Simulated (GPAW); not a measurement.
# SnTe (Fm-3m) in GPAW: a series of runs

Aim: see how the results for SnTe move with the level of theory and the settings. Levels: PBE, RPBE, LDA, AM05. Tasks: equation of state, dielectric tensor.

All numbers are computed with GPAW 26.7.0; they aren't measurements. Logs are shortened: lines on timing, memory, paths and dates and some standing lists are left out, and cuts for length are marked. The log counts tension as positive stress, the text compression.

**Measured values to compare with.**

From a printed reference work, textbook, for a bulk crystal of SnTe at 300 K: band gap 0.18 eV (direct).

The runs below are set against these values where they give the same quantity.

### 1 Starting point

The structure is cubic, space group Fm-3m (No. 225). The conventional cell has a = 6.302 Å, b = 6.302 Å, c = 6.302 Å, α = 90.00°, β = 90.00°, γ = 90.00°. Te (site symmetry m-3m) is surrounded by 6 Sn at 3.15 Å. Sn (site symmetry m-3m) has 6 Te at 3.15 Å as nearest neighbours.

### 2 Equation of state, PBE

run.py

```python
from ase.eos import EquationOfState
from ase.io import Trajectory, read
from ase.units import GPa
from gpaw import GPAW

atoms = read('SnTe.cif')

traj = Trajectory('eos.traj', 'w')
volumes, energies = [], []
for x in [0.94, 0.96, 0.98, 1.0, 1.02, 1.04, 1.06]:
    a = atoms.copy()
    a.set_cell(atoms.cell * x**(1 / 3), scale_atoms=True)
    calc = GPAW(mode='lcao',
                h=0.18,
                basis='dz(dzp)',
                xc='PBE',
                kpts={'size': (6, 6, 6), 'gamma': True},
                occupations={'name': 'fermi-dirac', 'width': 0.05},
                convergence={'density': 1e-05, 'energy': 1e-05},
                maxiter=150,
                txt=f'eos-{x:.2f}.txt')
    a.calc = calc
    energies.append(a.get_potential_energy(force_consistent=True))
    volumes.append(a.get_volume())
    calc.write(f'eos-{x:.2f}.gpw')
    traj.write(a)
    print(f'{x:.2f} {volumes[-1]:10.4f} A^3 {energies[-1]:14.6f} eV', flush=True)

v0, e0, B = EquationOfState(volumes, energies, eos='birchmurnaghan').fit()
print(f'V0 = {v0:.4f} A^3, E0 = {e0:.6f} eV, B0 = {B / GPa:.2f} GPa')
```

SnTe.cif

```cif
data_SnTe
_cell_length_a 4.45597480
_cell_length_b 4.45597480
_cell_length_c 4.45597480
_cell_angle_alpha 60.00000000
_cell_angle_beta 60.00000000
_cell_angle_gamma 60.00000000
_space_group_name_H-M_alt 'P1'
_space_group_name_Hall 'P 1'
_space_group_IT_number 1
loop_
_space_group_symop_operation_xyz
'x,y,z'
loop_
_atom_site_label
_atom_site_type_symbol
_atom_site_symmetry_multiplicity
_atom_site_Wyckoff_symbol
_atom_site_fract_x
_atom_site_fract_y
_atom_site_fract_z
_atom_site_occupancy
Te1 Te 1 a 0.5000000000 0.5000000000 0.5000000000 1
Sn1 Sn 1 a 0.0000000000 0.0000000000 0.0000000000 1
```

Potentials or basis: GPAW PAW data sets (gpaw-data 1.2.1), lcao:dz(dzp).

Run with:

```console
$ OMP_NUM_THREADS=1 python run.py
```

Log:

```text
__  _  _
 | _ |_)|_||  |
 |__||  | ||/\| - 26.7.0

Input parameters:
  mode=LCAO(),
  basis={'default': 'dz(dzp)'},
  convergence={'density': 1e-05, 'energy': 1e-05},
  h=0.18,
  kpts=MonkhorstPack(size=(6, 6, 6), gamma=True),
  maxiter=150,
  occupations=Occupations(name='fermi-dirac', width=0.05),
  xc=XC(name='PBE')

                    Te

       Sn

Atoms  # Å, Bohr magnetons
|   | symbol |        x |        y |        z |    initial magnetic moments |
|---|--------|----------|----------|----------|-----------------------------|
| 0 |     Te | 4.365011 | 2.520140 | 1.782008 | ( 0.0000,  0.0000,  0.0000) |
| 1 |     Sn | 0.000000 | 0.000000 | 0.000000 | ( 0.0000,  0.0000,  0.0000) |

Unit cell  # Å
| periodic |        x |        y |        z |  lengths |    angles |
|----------|----------|----------|----------|----------|-----------|
|      yes | 4.365011 | 0.000000 | 0.000000 | 4.365011 | 60.000000 |
|      yes | 2.182506 | 3.780210 | 0.000000 | 4.365011 | 60.000000 |
|      yes | 2.182506 | 1.260070 | 3.564017 | 4.365011 | 60.000000 |

Number of symmetries: 48
Symmetry operations  # r_c * U_cc + t_c -> r_c
|    | kind |            matrix            |
|----|------|------------------------------|
|  0 |  σ   |  1, 0, 0,  1, 0,-1,  1,-1, 0 |
|  1 |  C2  |  1, 0, 0,  1,-1, 0,  1, 0,-1 |
|  2 |  E   |  1, 0, 0,  0, 1, 0,  0, 0, 1 |
|  3 |  σ   |  1, 0, 0,  0, 0, 1,  0, 1, 0 |
|  4 |  C4  |  1, 0,-1,  1, 0, 0,  1,-1, 0 |
|  5 |  S6  |  1, 0,-1,  1,-1, 0,  1, 0, 0 |
|  6 |  σ   |  1, 0,-1,  0, 1,-1,  0, 0,-1 |
|  7 |  C3  |  1, 0,-1,  0, 0,-1,  0, 1,-1 |
|  8 |  S6  |  1,-1, 0,  1, 0, 0,  1, 0,-1 |
|  9 |  C4  |  1,-1, 0,  1, 0,-1,  1, 0, 0 |
| 10 |  C3  |  1,-1, 0,  0,-1, 1,  0,-1, 0 |
| 11 |  σ   |  1,-1, 0,  0,-1, 0,  0,-1, 1 |
| 12 |  σ   |  0, 1, 0,  1, 0, 0,  0, 0, 1 |
| 13 |  C4  |  0, 1, 0,  0, 1,-1, -1, 1, 0 |
| 14 |  C3  |  0, 1, 0,  0, 0, 1,  1, 0, 0 |
| 15 |  S6  |  0, 1, 0, -1, 1, 0,  0, 1,-1 |
| 16 |  C2  |  0, 1,-1,  1, 0,-1,  0, 0,-1 |
[... 17 lines left out ...]
| 34 |  S4  |  0,-1, 0,  0,-1, 1,  1,-1, 0 |
| 35 |  C2  |  0,-1, 0, -1, 0, 0,  0, 0,-1 |
| 36 |  C2  | -1, 1, 0,  0, 1, 0,  0, 1,-1 |
| 37 |  S6  | -1, 1, 0,  0, 1,-1,  0, 1, 0 |
| 38 |  S4  | -1, 1, 0, -1, 0, 1, -1, 0, 0 |
| 39 |  C3  | -1, 1, 0, -1, 0, 0, -1, 0, 1 |
| 40 |  S6  | -1, 0, 1,  0, 0, 1,  0,-1, 1 |
| 41 |  C2  | -1, 0, 1,  0,-1, 1,  0, 0, 1 |
| 42 |  C3  | -1, 0, 1, -1, 1, 0, -1, 0, 0 |
| 43 |  S4  | -1, 0, 1, -1, 0, 0, -1, 1, 0 |
| 44 |  C2  | -1, 0, 0,  0, 0,-1,  0,-1, 0 |
| 45 |  i   | -1, 0, 0,  0,-1, 0,  0, 0,-1 |
| 46 |  σ   | -1, 0, 0, -1, 1, 0, -1, 0, 1 |
| 47 |  C2  | -1, 0, 0, -1, 0, 1, -1, 1, 0 |

BZ-sampling:
  Number of BZ points: 216
  Number of IBZ points: 16

  Monkhorst-Pack size: [6, 6, 6]
  Monkhorst-Pack shift: [0.08333333333333333, 0.08333333333333333, 0.08333333333333333]

K-points  # in reciprocal-cell coordinates
|     |                                coordinates |     weight |
|-----|--------------------------------------------|------------|
|   0 | (  0.00000000,   0.00000000,   0.00000000) | 0.00462963 |
|   1 | (  0.16666667,   0.16666667,   0.00000000) | 0.02777778 |
|   2 | (  0.16666667,   0.16666667,   0.16666667) | 0.03703704 |
[... 269 lines left out ...]
      File: <dir>
      Number of radial functions: 4
      Number of spherical harmonics: 8
        l=0, rc=6.2500 Bohr: 5s-sz confined orbital
        l=1, rc=8.0156 Bohr: 5p-sz confined orbital
        l=0, rc=3.5469 Bohr: 5s-dz split-valence wave
        l=1, rc=4.6875 Bohr: 5p-dz split-valence wave
      Number of RI-basis functions 0

  Sn:
    name:    Tin
    Z:       50.0
    valence: 14
    core:    36
    charge:  0.0  # [|e|]
    compensation charges:
      type: gauss
      rc: 0.38  # [Å]
      lmax: 2
    cutoffs:
      filter: 2.23  # [Å]
      core: 2.35  # [Å]
    projectors
    | kind |    occ | energy [eV] | rcut [Å] |
    |------|--------|-------------|----------|
    |   5s |  2.000 |     -10.538 |    1.201 |
    |   5p |  2.000 |      -3.696 |    1.270 |
    |   4d | 10.000 |     -25.845 |    1.185 |
    |    s |        |      16.674 |    1.201 |
    |    p |        |      23.515 |    1.270 |
    |    d |        |       1.367 |    1.185 |

    LCAO basis set for Sn:
      Name: dz(dzp)
      File: <dir>
      Number of radial functions: 6
      Number of spherical harmonics: 18
        l=0, rc=7.1250 Bohr: 5s-sz confined orbital
        l=1, rc=9.5469 Bohr: 5p-sz confined orbital
        l=2, rc=4.0625 Bohr: 4d-sz confined orbital
        l=0, rc=4.1250 Bohr: 5s-dz split-valence wave
        l=1, rc=5.6719 Bohr: 5p-dz split-valence wave
        l=2, rc=2.5938 Bohr: 4d-dz split-valence wave
      Number of RI-basis functions 0

Reference energy: -352801.376741  # eV

eigensolver:
  <gpaw.new.lcao.eigensolver.LCAOEigensolver object>
density mixing:
  MSR1-Mixer
  Pratt-step length: 0.05
  Maximum mixing coefficient: 0.75
  Old densities: 10
  SVD Regularization: 0.005
  Good broyden scale: 1.0
  Trust region scale: 1.0
  Backstep threshold: 4.0
  History deletion threshold: 6.0
  Fourier metric: weight=20.0, sigma=0.015

occupation numbers:
  Fermi-Dirac:
    width: 0.0500  # eV

FastPoissonSolver using
    Stencil: 12*3+1=37 point O(h^6) finite-difference Laplacian
    FFT axes: [np.int64(0), np.int64(1), np.int64(2)]
    FST axes: []

xc functional:
  name: PBE with 2 nearest neighbor stencil
interpolation: tri-quintic # 5. degree polynomial

convergence criteria:
- Maximum integral of absolute [dens]ity change: 1e-05 electrons / valence electron
- Maximum [total energy] change in last 3 cyles: 1e-05 eV / valence electron
- Maximum integral of absolute [eigenst]ate change: 4e-08 eV^2 / valence electron
maximum number of iterations: 150

SCF iterations
|iter     | |      energy | eigst |  dens |
|---------|-|-------------|-------|-------|
|iter:   1| |   -6.626732 |      c|       |
|iter:   2| |   -6.623565 |      c| -1.68 |
|iter:   3| |   -6.599878 |      c| -1.71 |
|iter:   4| |   -6.598400 |      c| -2.28 |
|iter:   5| |   -6.598375 |      c| -3.10 |
|iter:   6| |   -6.598375c|      c| -3.79 |
|iter:   7| |   -6.598374c|      c| -4.12 |
|iter:   8| |   -6.598374c|      c| -5.63c|

Converged in 8 steps
Energy contributions relative to reference atoms: (reference = -352801.376741)

Energy contributions:
  Kinetic:          35.364236
  Coulomb:         -32.314810
  Zero:              0.107336
  External:          0.000000
  Xc:               -9.754147
  Entropy:          -0.001979
  Spinorbit:         0.000000
  ----------------------------
  Free energy:      -6.599364
  Extrapolated:     -6.598374

dipole moment: (-29.562186, -17.067736, -12.068712)  # |e|*Ang

Fermi level: 7.509
Eigenvalues  # (at kpt = [0.000, 0.000, 0.000])
| band index |      eig [eV] | occ [0-2] |
|------------|---------------|-----------|
|          0 |       -14.394 |     2.000 |
|        ... |               |           |
|          2 |       -14.385 |     2.000 |
|          3 |       -14.385 |     2.000 |
|          4 |       -14.384 |     2.000 |
|          5 |        -6.023 |     2.000 |
|          6 |         2.867 |     2.000 |
|          7 |         4.979 |     2.000 |
|          8 |         4.979 |     2.000 |
|          9 |         4.979 |     2.000 |
|         10 |        10.903 |     0.000 |
|         11 |        10.904 |     0.000 |
|         12 |        10.904 |     0.000 |

Gap: 0.153 eV
Transition (v -> c):
  (s=0, k=15, n=9, [0.50, 0.50, 0.50]) -> (s=0, k=15, n=10, [0.50, 0.50, 0.50])
No difference between direct/indirect transitions
# Writing to eos-0.94.gpw (mode='')
```

stdout:

```text
0.94    58.8086 A^3      -6.599364 eV
0.96    60.0599 A^3      -6.641682 eV
0.98    61.3111 A^3      -6.673722 eV
1.00    62.5624 A^3      -6.696633 eV
1.02    63.8136 A^3      -6.711436 eV
1.04    65.0649 A^3      -6.718890 eV
1.06    66.3161 A^3      -6.719554 eV
V0 = 65.8357 A^3, E0 = -6.720033 eV, B0 = 41.84 GPa
```

eos-0.96.txt:

```text
SCF iterations
|iter     | |      energy | eigst |  dens |
|---------|-|-------------|-------|-------|
|iter:   1| |   -6.669821 |      c|       |
|iter:   2| |   -6.666474 |      c| -1.66 |
|iter:   3| |   -6.641956 |      c| -1.68 |
|iter:   4| |   -6.640524 |      c| -2.27 |
|iter:   5| |   -6.640497 |      c| -3.06 |
|iter:   6| |   -6.640496c|      c| -3.70 |
[... 31 lines left out ...]
|          7 |         4.771 |     2.000 |
|          8 |         4.771 |     2.000 |
|          9 |         4.771 |     2.000 |
|         10 |        10.599 |     0.000 |
|         11 |        10.600 |     0.000 |
|         12 |        10.600 |     0.000 |

Gap: 0.085 eV
Transition (v -> c):
  (s=0, k=15, n=9, [0.50, 0.50, 0.50]) -> (s=0, k=15, n=10, [0.50, 0.50, 0.50])
No difference between direct/indirect transitions
# Writing to eos-0.96.gpw (mode='')
```

Run time: 37 s. Hardware: 1 thread of Intel Xeon 6975P-C (Granite Rapids), shared host; peak memory 0.24 GiB.

The run converged, but some of its settings lie outside the range that counts as converged, so its numbers aren't taken as properties of the crystal.

What came out:

| Item | Value |
| --- | --- |
| Equilibrium volume | 32.92 Å³/atom |
| Bulk modulus | 42 GPa |
| Pressure derivative of the bulk modulus | 4.5 (rough: it moves with the points fitted) |

Caveat: the basis of atomic orbitals isn't converged, which shifts pressures, moduli and gaps.

### 3 Equation of state, RPBE

run.py

```python
from ase.eos import EquationOfState
from ase.io import Trajectory, read
from ase.units import GPa
from gpaw import GPAW, PW

atoms = read('SnTe.xyz')

traj = Trajectory('eos.traj', 'w')
volumes, energies = [], []
for x in [0.94, 0.96, 0.98, 1.0, 1.02, 1.04, 1.06]:
    a = atoms.copy()
    a.set_cell(atoms.cell * x**(1 / 3), scale_atoms=True)
    calc = GPAW(mode=PW(600),
                xc='RPBE',
                kpts={'size': (6, 6, 6), 'gamma': True},
                occupations={'name': 'fermi-dirac', 'width': 0.05},
                nbands=19,
                convergence={'density': 1e-05, 'energy': 1e-05},
                maxiter=150,
                txt=f'eos-{x:.2f}.txt')
    a.calc = calc
    energies.append(a.get_potential_energy(force_consistent=True))
    volumes.append(a.get_volume())
    p = -a.get_stress()[:3].mean() / GPa
    calc.write(f'eos-{x:.2f}.gpw')
    traj.write(a)
    print(f'{x:.2f} {volumes[-1]:10.4f} A^3 {energies[-1]:14.6f} eV {p:9.3f} GPa', flush=True)

v0, e0, B = EquationOfState(volumes, energies, eos='birchmurnaghan').fit()
print(f'V0 = {v0:.4f} A^3, E0 = {e0:.6f} eV, B0 = {B / GPa:.2f} GPa')
```

SnTe.xyz

```xyz
2
Lattice="0.0000000000 3.1508500000 3.1508500000 3.1508500000 0.0000000000 3.1508500000 3.1508500000 3.1508500000 0.0000000000" Properties=species:S:1:pos:R:3 pbc="T T T"
Te     3.1508500000      3.1508500000      3.1508500000
Sn     0.0000000000      0.0000000000      0.0000000000
```

Potentials or basis: the program's PAW data sets (release 1.2.1) made for this functional, pw.

Run with:

```console
$ OMP_NUM_THREADS=1 python run.py
```

It took 50 s on 1 thread of Intel Xeon 6975P-C (Granite Rapids), shared host; peak memory 0.25 GiB.

Results (log left out):

- Equilibrium volume: 33.96 Å³/atom (rough: see the caveat)
- Bulk modulus: 34 GPa (rough)

Energy against volume, from the lowest point:
```
volume (Å³/atom)  energy (meV/atom)
          29.404              85.19
          30.030              60.17
          30.656              40.16
          31.281              24.56
          31.907              12.94
          32.532               4.87
          33.158               0.00
```

Caveat: the minimum lies near or beyond the end of the volumes run.

[end of part 1 of 2]
